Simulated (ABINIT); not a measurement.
# PbSe (Clausthalite) (Fm-3m) in ABINIT: settings compared

One crystal, PbSe (Clausthalite), is run at these levels: BP86, PBE, revPBE; tasks: equation of state, band structure.

Program: ABINIT 10.8.3 (patched build). These are calculated values, not measurements. Logs are shortened: lines on timing, memory, paths and dates and some standing lists are left out, and cuts for length are marked. The log counts tension as positive stress, the text compression.

**Measured values to compare with.**

A printed reference work, monograph reports, for a bulk crystal of PbSe: band gap 0.15 eV (direct) at 4.2 K; band gap 0.28 eV (direct) at 300 K.

The results are compared with them further down.

**1. The crystal as given**

The structure is cubic, space group Fm-3m (No. 225). Conventional cell: a = 6.121 Å, b = 6.121 Å, c = 6.121 Å, α = 90.00°, β = 90.00°, γ = 90.00°. Pb (site symmetry m-3m) is surrounded by 6 Se at 3.06 Å. Se (site symmetry m-3m) is surrounded by 6 Pb at 3.06 Å.

**2. Equation of state, BP86**

Contents of run.abi:

```
# Datasets: one volume each
ndtset 7
getwfk -1
scalecart1 3*0.9795861087
scalecart2 3*0.9864848297
scalecart3 3*0.9932883884
scalecart4 3*1.0000000000
scalecart5 3*1.0066227096
scalecart6 3*1.0131594038
scalecart7 3*1.0196128224

# Pseudopotentials
pp_dirpath "./"
pseudos "Pb.GGA_PBE-JTH_sp.xml, Se.GGA_PBE-JTH.xml"

# Structure
acell 4.3284127397 4.3284127397 4.3284127397 Angstrom
rprim
     0.0000000000     0.7071067812     0.7071067812
     0.7071067812     0.0000000000     0.7071067812
     0.7071067812     0.7071067812     0.0000000000
ntypat 2
znucl 82 34
natom 2
typat 1 2
xred
     0.0000000000     0.0000000000     0.0000000000
     0.5000000000     0.5000000000     0.5000000000

# Plane-wave basis
ecut 408.170794 eV
pawecutdg 30.0

# k points
kptopt 1
ngkpt 8 8 8
nshiftk 1
shiftk 0.0 0.0 0.0

# Exchange and correlation
ixc -106132

# Bands and occupations
nband 9
occopt 3
tsmear 0.00183747

# SCF cycle
nstep 100
tolvrs 1.0e-9

# Output
iomode 3
prtwf 1
prtden 0
prteig 0
prtebands 0
enunit 2
```

Potentials or basis: JTH PAW PBE v2.0 sp.

Command:

```bash
$ abinit run.abi > log 2>&1
```

run.abo:

```text
.Version 10.8.3 of ABINIT
 DATASET    1 : space group Fm -3 m (#225); Bravais cF (face-center cubic)
================================================================================
 Values of the parameters that define the memory need for DATASET  1.
     intxc =       0    ionmov =       0      iscf =      17    lmnmax =      13
     lnmax =       5     mgfft =      30  mpssoang =       3    mqgrid =    3001
     natom =       2  nloc_mem =       2    nspden =       1   nspinor =       1
    nsppol =       1      nsym =      48    n1xccc =       1    ntypat =       2
    occopt =       3   xclevel =       2
       mpw =        1036          nfft =       27000          nkpt =          29
 PAW method is used; the additional fine FFT grid is defined by:
   mgfftf=        40    nfftf =     64000
================================================================================
================================================================================
[... 71 lines left out ...]
 DATASET    7 : space group Fm -3 m (#225); Bravais cF (face-center cubic)
================================================================================
 Values of the parameters that define the memory need for DATASET  7.
     intxc =       0    ionmov =       0      iscf =      17    lmnmax =      13
     lnmax =       5     mgfft =      30  mpssoang =       3    mqgrid =    3001
     natom =       2  nloc_mem =       2    nspden =       1   nspinor =       1
    nsppol =       1      nsym =      48    n1xccc =       1    ntypat =       2
    occopt =       3   xclevel =       2
       mpw =        1155          nfft =       27000          nkpt =          29
 PAW method is used; the additional fine FFT grid is defined by:
   mgfftf=        45    nfftf =     91125
================================================================================
================================================================================

--------------------------------------------------------------------------------
------------- Echo of variables that govern the present computation ------------
--------------------------------------------------------------------------------
 -outvars: echo values of preprocessed input variables --------
            acell      8.1795146379E+00  8.1795146379E+00  8.1795146379E+00 Bohr
              amu      2.07200000E+02  7.89600000E+01
             ecut      1.50000000E+01 Hartree
           enunit           2
           getwfk          -1
              ixc     -106132
           jdtset        1    2    3    4    5    6    7
         kptrlatt        8    0    0      0    8    0      0    0    8
          kptrlen1     6.41003113E+01
          kptrlen2     6.45517368E+01
          kptrlen3     6.49969353E+01
          kptrlen4     6.54361171E+01
          kptrlen5     6.58694815E+01
          kptrlen6     6.62972174E+01
          kptrlen7     6.67195040E+01
            natom           2
            nband           9
           ndtset           7
            ngfft          30      30      30
          ngfftdg1         40      40      40
          ngfftdg2         40      40      40
          ngfftdg3         45      45      45
          ngfftdg4         45      45      45
          ngfftdg5         45      45      45
          ngfftdg6         45      45      45
          ngfftdg7         45      45      45
             nkpt          29
            nstep         100
             nsym          48
           ntypat           2
           occopt           3
        pawecutdg      3.00000000E+01 Hartree
         pawxcdev           0
           prtden           0
        prtebands           0
           prteig           0
            rprim1     0.0000000000E+00  6.9267198023E-01  6.9267198023E-01
                       6.9267198023E-01  0.0000000000E+00  6.9267198023E-01
                       6.9267198023E-01  6.9267198023E-01  0.0000000000E+00
            rprim2     0.0000000000E+00  6.9755011263E-01  6.9755011263E-01
                       6.9755011263E-01  0.0000000000E+00  6.9755011263E-01
                       6.9755011263E-01  6.9755011263E-01  0.0000000000E+00
            rprim3     0.0000000000E+00  7.0236095512E-01  7.0236095512E-01
                       7.0236095512E-01  0.0000000000E+00  7.0236095512E-01
                       7.0236095512E-01  7.0236095512E-01  0.0000000000E+00
            rprim4     0.0000000000E+00  7.0710678120E-01  7.0710678120E-01
                       7.0710678120E-01  0.0000000000E+00  7.0710678120E-01
                       7.0710678120E-01  7.0710678120E-01  0.0000000000E+00
            rprim5     0.0000000000E+00  7.1178974407E-01  7.1178974407E-01
                       7.1178974407E-01  0.0000000000E+00  7.1178974407E-01
                       7.1178974407E-01  7.1178974407E-01  0.0000000000E+00
            rprim6     0.0000000000E+00  7.1641188486E-01  7.1641188486E-01
                       7.1641188486E-01  0.0000000000E+00  7.1641188486E-01
                       7.1641188486E-01  7.1641188486E-01  0.0000000000E+00
            rprim7     0.0000000000E+00  7.2097514092E-01  7.2097514092E-01
                       7.2097514092E-01  0.0000000000E+00  7.2097514092E-01
                       7.2097514092E-01  7.2097514092E-01  0.0000000000E+00
          spgroup         225
           tolvrs      1.00000000E-09
           tsmear      1.83747000E-03 Hartree
            typat      1  2
           useylm           1
           xangst1     0.0000000000E+00  0.0000000000E+00  0.0000000000E+00
                       2.9981702237E+00  2.9981702237E+00  2.9981702237E+00
           xangst2     0.0000000000E+00  0.0000000000E+00  0.0000000000E+00
                       3.0192847941E+00  3.0192847941E+00  3.0192847941E+00
           xangst3     0.0000000000E+00  0.0000000000E+00  0.0000000000E+00
                       3.0401081060E+00  3.0401081060E+00  3.0401081060E+00
           xangst4     0.0000000000E+00  0.0000000000E+00  0.0000000000E+00
                       3.0606500001E+00  3.0606500001E+00  3.0606500001E+00
           xangst5     0.0000000000E+00  0.0000000000E+00  0.0000000000E+00
                       3.0809197962E+00  3.0809197962E+00  3.0809197962E+00
           xangst6     0.0000000000E+00  0.0000000000E+00  0.0000000000E+00
                       3.1009263293E+00  3.1009263293E+00  3.1009263293E+00
           xangst7     0.0000000000E+00  0.0000000000E+00  0.0000000000E+00
                       3.1206779850E+00  3.1206779850E+00  3.1206779850E+00
            xcart1     0.0000000000E+00  0.0000000000E+00  0.0000000000E+00
                       5.6657206016E+00  5.6657206016E+00  5.6657206016E+00
            xcart2     0.0000000000E+00  0.0000000000E+00  0.0000000000E+00
                       5.7056213570E+00  5.7056213570E+00  5.7056213570E+00
            xcart3     0.0000000000E+00  0.0000000000E+00  0.0000000000E+00
                       5.7449717135E+00  5.7449717135E+00  5.7449717135E+00
            xcart4     0.0000000000E+00  0.0000000000E+00  0.0000000000E+00
                       5.7837902674E+00  5.7837902674E+00  5.7837902674E+00
            xcart5     0.0000000000E+00  0.0000000000E+00  0.0000000000E+00
                       5.8220946307E+00  5.8220946307E+00  5.8220946307E+00
            xcart6     0.0000000000E+00  0.0000000000E+00  0.0000000000E+00
                       5.8599014990E+00  5.8599014990E+00  5.8599014990E+00
            xcart7     0.0000000000E+00  0.0000000000E+00  0.0000000000E+00
                       5.8972267187E+00  5.8972267187E+00  5.8972267187E+00
             xred      0.0000000000E+00  0.0000000000E+00  0.0000000000E+00
                       5.0000000000E-01  5.0000000000E-01  5.0000000000E-01
            znucl       82.00000   34.00000

================================================================================

 chkinp: Checking input parameters for consistency, jdtset=   1.

 chkinp: Checking input parameters for consistency, jdtset=   2.
[... 36 lines left out ...]
 getcut: wavevector=  0.0000  0.0000  0.0000  ngfft=  40  40  40
         ecut(hartree)=     30.000   => boxcut(ratio)=   2.02472

--- Pseudopotential description ------------------------------------------------
- pspini: atom type   1  psp file is ./Pb.GGA_PBE-JTH_sp.xml
 Pseudopotential format is: paw10
 basis_size (lnmax)=  5 (lmn_size= 13), orbitals=   0   0   1   1   2
 Spheres core radius: rc_sph= 2.91365156
 Shapefunction is SIN type: shapef(r)=[sin(pi*r/rshp)/(pi*r/rshp)]**2
 Radius for shape functions =  2.21205640
 Compensation charge density is not taken into account in XC energy/potential

- pspini: atom type   2  psp file is ./Se.GGA_PBE-JTH.xml
 Pseudopotential format is: paw10
 basis_size (lnmax)=  4 (lmn_size=  8), orbitals=   0   0   1   1
 Spheres core radius: rc_sph= 2.21132333
 Shapefunction is BESSEL type: shapef(r,l)=aa(1,l)*jl(q(1,l)*r)+aa(2,l)*jl(q(2,l)*r)
 Radius for shape functions =  2.00656599
 Compensation charge density is not taken into account in XC energy/potential

   7.20428178E+02                                ecore*ucvol(ha*bohr**3)
--------------------------------------------------------------------------------

================================================================================

--- !BeginCycle
iteration_state: {dtset: 1, }
solver: {iscf: 17, nstep: 100, nline: 4, wfoptalg: 10, }
tolerances: {tolvrs: 1.00E-09, }
...
[... 1253 lines left out ...]
-Cartesian components of stress tensor (GPa)         [Pressure= -3.3919E-01 GPa]
- sigma(1 1)=  3.39194153E-01  sigma(3 2)=  0.00000000E+00
- sigma(2 2)=  3.39194153E-01  sigma(3 1)=  0.00000000E+00
- sigma(3 3)=  3.39194153E-01  sigma(2 1)=  0.00000000E+00

== END DATASET(S) ==============================================================
================================================================================

 -outvars: echo values of variables after computation  --------
            acell      8.1795146379E+00  8.1795146379E+00  8.1795146379E+00 Bohr
           etotal1    -1.3349639054E+01
           etotal2    -1.3351271712E+01
           etotal3    -1.3352515591E+01
           etotal4    -1.3353416493E+01
           etotal5    -1.3354005119E+01
           etotal6    -1.3354300504E+01
           etotal7    -1.3354340589E+01
            fcart1    -0.0000000000E+00 -0.0000000000E+00 -0.0000000000E+00
                      -0.0000000000E+00 -0.0000000000E+00 -0.0000000000E+00
            fcart2    -0.0000000000E+00 -0.0000000000E+00 -0.0000000000E+00
                      -0.0000000000E+00 -0.0000000000E+00 -0.0000000000E+00
            fcart3    -0.0000000000E+00 -0.0000000000E+00 -0.0000000000E+00
                      -0.0000000000E+00 -0.0000000000E+00 -0.0000000000E+00
            fcart4    -0.0000000000E+00 -0.0000000000E+00 -0.0000000000E+00
                      -0.0000000000E+00 -0.0000000000E+00 -0.0000000000E+00
            fcart5    -0.0000000000E+00 -0.0000000000E+00 -0.0000000000E+00
                      -0.0000000000E+00 -0.0000000000E+00 -0.0000000000E+00
[... 38 lines left out ...]
                       0.0000000000E+00  0.0000000000E+00  0.0000000000E+00
           xangst1     0.0000000000E+00  0.0000000000E+00  0.0000000000E+00
                       2.9981702237E+00  2.9981702237E+00  2.9981702237E+00
           xangst2     0.0000000000E+00  0.0000000000E+00  0.0000000000E+00
                       3.0192847941E+00  3.0192847941E+00  3.0192847941E+00
           xangst3     0.0000000000E+00  0.0000000000E+00  0.0000000000E+00
                       3.0401081060E+00  3.0401081060E+00  3.0401081060E+00
           xangst4     0.0000000000E+00  0.0000000000E+00  0.0000000000E+00
                       3.0606500001E+00  3.0606500001E+00  3.0606500001E+00
           xangst5     0.0000000000E+00  0.0000000000E+00  0.0000000000E+00
                       3.0809197962E+00  3.0809197962E+00  3.0809197962E+00
           xangst6     0.0000000000E+00  0.0000000000E+00  0.0000000000E+00
                       3.1009263293E+00  3.1009263293E+00  3.1009263293E+00
           xangst7     0.0000000000E+00  0.0000000000E+00  0.0000000000E+00
                       3.1206779850E+00  3.1206779850E+00  3.1206779850E+00
             xred      0.0000000000E+00  0.0000000000E+00  0.0000000000E+00
                       5.0000000000E-01  5.0000000000E-01  5.0000000000E-01
 Calculation completed.
```

Wall time 72 s (1 thread of Arm Neoverse V1, shared host); peak memory 0.15 GiB.

What came out:

```yaml
Equilibrium_volume: 30.19 Å³/atom
Bulk_modulus: 49 GPa
Pressure_derivative_of_the_bulk_modulus: 4.0
```

Energy against volume, from the lowest point:
```tsv
volume (Å³/atom)	energy (meV/atom)
26.951	63.97
27.524	41.75
28.097	24.83
28.671	12.57
29.244	4.56
29.818	0.55
30.391	0.00
```

Caveat: pressures at fixed basis lie under the slope of the energies; the PAW data sets were made with another functional, which shifts forces and pressure a little; this set keeps more shells in the core, which shifts pressures and gaps. The run has no spin-orbit coupling, so splittings on Pb are missing.

**3. Band structure, PBE**

Contents of run.abi:

```
# Datasets: ground state, then fixed potential
ndtset 2

# Pseudopotentials
pp_dirpath "./"
pseudos "Pb.GGA_PBE-JTH.xml, Se.GGA_PBE-JTH.xml"

# Structure
acell 3*1.0
rprim
     0.0000000000     5.7837902633     5.7837902633
     5.7837902633     0.0000000000     5.7837902633
     5.7837902633     5.7837902633     0.0000000000
ntypat 2
znucl 82 34
natom 2
typat 1 2
xred
     0.0000000000     0.0000000000     0.0000000000
     0.5000000000     0.5000000000     0.5000000000

# Plane-wave basis
ecut 17.0
pawecutdg 34.0

# Exchange and correlation
ixc 11

# Bands and occupations
occopt 3
tsmear 0.00183747

# SCF cycle
nstep 100

# Output
iomode 3
prtwf 0
prteig 0
prtebands 0
enunit 2
prtden1 1

# Dataset 1
kptopt1 1
ngkpt1 8 8 8
nshiftk1 1
shiftk1 0.0 0.0 0.0
nband1 14
tolvrs1 1.0e-9

# Dataset 2: bands along G-X-W-K-G-L-U-W-L-K
iscf2 -2
getden2 1
nband2 18
nbdbuf2 2
tolwfr2 1.0e-12
kptopt2 -9
ndivsm2 6
prteig2 1
prtvol2 -3
kptbounds2
     0.0000000000     0.0000000000     0.0000000000
     0.5000000000     0.0000000000     0.5000000000
     0.5000000000     0.2500000000     0.7500000000
     0.3750000000     0.3750000000     0.7500000000
     0.0000000000     0.0000000000     0.0000000000
     0.5000000000     0.5000000000     0.5000000000
     0.6250000000     0.2500000000     0.6250000000
     0.5000000000     0.2500000000     0.7500000000
     0.5000000000     0.5000000000     0.5000000000
     0.3750000000     0.3750000000     0.7500000000
```

Potentials or basis: JTH PAW PBE v2.0.

Command:

```bash
$ abinit run.abi > log 2>&1
```

It took 85 s on 1 thread of Arm Neoverse V1, shared host; peak memory 0.14 GiB.

The run converged. Its results:

- Free energy: -1927.1186 eV
- Band gap on the k mesh: 0.29 eV, direct
- Valence electrons inside the program's atomic spheres: Pb 11.31; Se 3.91

Levels at the corners of the path, in eV from the valence-band top:
```tsv
point	band 8	band 9	band 10	band 11	band 12	band 13
Γ	-1.88	-1.88	-1.88	4.72	4.72	4.72
X	-4.99	-3.24	-3.24	3.71	5.61	5.61
W	-4.23	-4.23	-0.79	1.88	4.95	4.95
K	-4.58	-2.73	-2.40	3.39	4.01	5.43
Γ	-1.88	-1.88	-1.88	4.72	4.72	4.72
L	-1.46	-1.46	0.00	0.29	1.68	1.68
U	-4.58	-2.73	-2.40	3.39	4.01	5.43
W	-4.23	-4.23	-0.79	1.88	4.95	4.95
L	-1.46	-1.46	0.00	0.29	1.68	1.68
K	-4.58	-2.73	-2.40	3.39	4.01	5.43
```

Caveat: the cutoff is too short for stress, so the log's stress isn't used; spin-orbit coupling is left out, which as a rule narrows the gap of such compounds by several tenths of an eV.

**4. Equation of state, revPBE**

Contents of run.abi:

```
# Datasets: one volume each
ndtset 7
getwfk -1
scalecart1 3*0.9795861087
scalecart2 3*0.9864848297
scalecart3 3*0.9932883884
scalecart4 3*1.0000000000
scalecart5 3*1.0066227096
scalecart6 3*1.0131594038
scalecart7 3*1.0196128224

# Pseudopotentials
pp_dirpath "./"
pseudos "Pb.GGA_PBE-JTH.xml, Se.GGA_PBE-JTH.xml"

# Structure
acell 8.1795146323 8.1795146323 8.1795146323
rprim
     0.0000000000     0.7071067812     0.7071067812
     0.7071067812     0.0000000000     0.7071067812
     0.7071067812     0.7071067812     0.0000000000
ntypat 2
znucl 82 34
natom 2
typat 1 2
xred
     0.0000000000     0.0000000000     0.0000000000
     0.5000000000     0.5000000000     0.5000000000

# Plane-wave basis
ecut 17.0
pawecutdg 34.0

# k points
kptopt 1
ngkpt 8 8 8
nshiftk 1
shiftk 0.0 0.0 0.0

# Exchange and correlation
ixc 14

# Bands and occupations
nband 14
occopt 3
tsmear 0.05 eV

# SCF cycle
nstep 100
tolvrs 1.0e-9

# Output
iomode 3
prtwf 1
prtden 0
prteig 0
prtebands 0
enunit 2
```

Command:

```bash
$ abinit run.abi > log 2>&1
```

It took 1.7 min on 1 thread of Arm Neoverse V2, shared host; peak memory 0.15 GiB.

The run converged. Its results:

```yaml
Equilibrium_volume: "30.90 Å³/atom (rough: see the caveat)"
Bulk_modulus: 42 GPa (rough)
```

Energy against volume, from the lowest point:
```csv
volume (Å³/atom),energy (meV/atom)
26.951,84.18
27.524,58.97
28.097,38.55
28.671,23.22
29.244,11.83
29.818,4.14
30.391,0.00
```

Caveat: the cutoff is too short for stress, so the log's stress isn't used; pressures at fixed basis lie under the slope of the energies; the minimum lies near or beyond the end of the volumes run; the PAW data sets were made with another functional, which shifts forces and pressure a little.

(Continued in part 2 of 2.)
